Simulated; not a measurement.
The system is TiNCl.

```
Ti Cl N
1.0
     3.25800    0.00000    0.00000
     0.00000    3.93700    0.00000
     0.00000    0.00000    7.80300
Ti Cl N
2 2 2
Direct
  0.50000 0.00000 0.90000
  0.00000 0.50000 0.10000
  0.00000 0.00000 0.67000
  0.50000 0.50000 0.33000
  0.00000 0.00000 0.05000
  0.50000 0.50000 0.95000
```

```yaml
Program: an electronic-structure code
Task: relaxation of cell and atoms
Functional: PBEsol
Potentials_or_basis: built-in PAW
Cutoff: "420 eV (not typed: the program's choice for these potentials)"
k_mesh: 8 × 7 × 4
Occupations: fermi-dirac, width 0.05 eV
Spin: no spin polarisation
```

At the start: volume 16.68 Å³/atom.

How do energy, volume and symmetry change on relaxing?

It ends after 9 steps and the volume is 17.39 Å³/atom (+4.2 %); space group Pmmn (No. 59, to 0.05 Å).

Step by step:
| step | energy change (eV) | largest force (eV/Å) | volume (Å³) |
| --- | --- | --- | --- |
| 1 | 0.0000 | 0.6754 | 100.09 |
| 2 | -0.0257 | 0.1532 | 100.98 |
| 3 | -0.0276 | 0.0332 | 102.25 |
| 4 | -0.0278 | 0.0294 | 102.49 |
| 5 | -0.0277 | 0.0053 | 102.65 |
| 6 | -0.0324 | 0.0050 | 102.65 |
| 7 | -0.0321 | 0.0201 | 103.47 |
| 8 | -0.0313 | 0.0019 | 104.32 |
| 9 | -0.0336 | 0.0020 | 104.32 |

Final structure:
```
CELL_PARAMETERS angstrom
3.23450 0.00000 0.00000
0.00000 3.92312 0.00000
0.00000 0.00000 8.22119
ATOMIC_POSITIONS crystal
Ti 0.50000 0.00000 0.90744
Ti 0.00000 0.50000 0.09256
Cl 0.00000 0.00000 0.68582
Cl 0.50000 0.50000 0.31418
N 0.00000 0.00000 0.04678
N 0.50000 0.50000 0.95322
```

Caveat: the plane-wave basis is chosen anew once the cell has moved, so the energies of steps on either side of that aren't comparable; this functional lacks dispersion, which binds the layers, so the pressure and a relaxed spacing across them are unreliable; the PAW data sets come from PBE, with cores solved anew for the run's functional, which leaves a small shift of forces and pressure.

The PBEsol cell relaxation behind this (6 atoms in its input) took 3 min (wall time) on 2 threads of Intel Xeon at 2.5 GHz (Skylake/Cascade Lake), with a peak memory of 0.51 GiB. The command was `dft run input.yaml --threads 2 --pin off --max-ram 5632MiB --backend cpu --events-out ev --progress --plain --runs-dir out`. The host was shared, so the time is rough. The program was a development build.
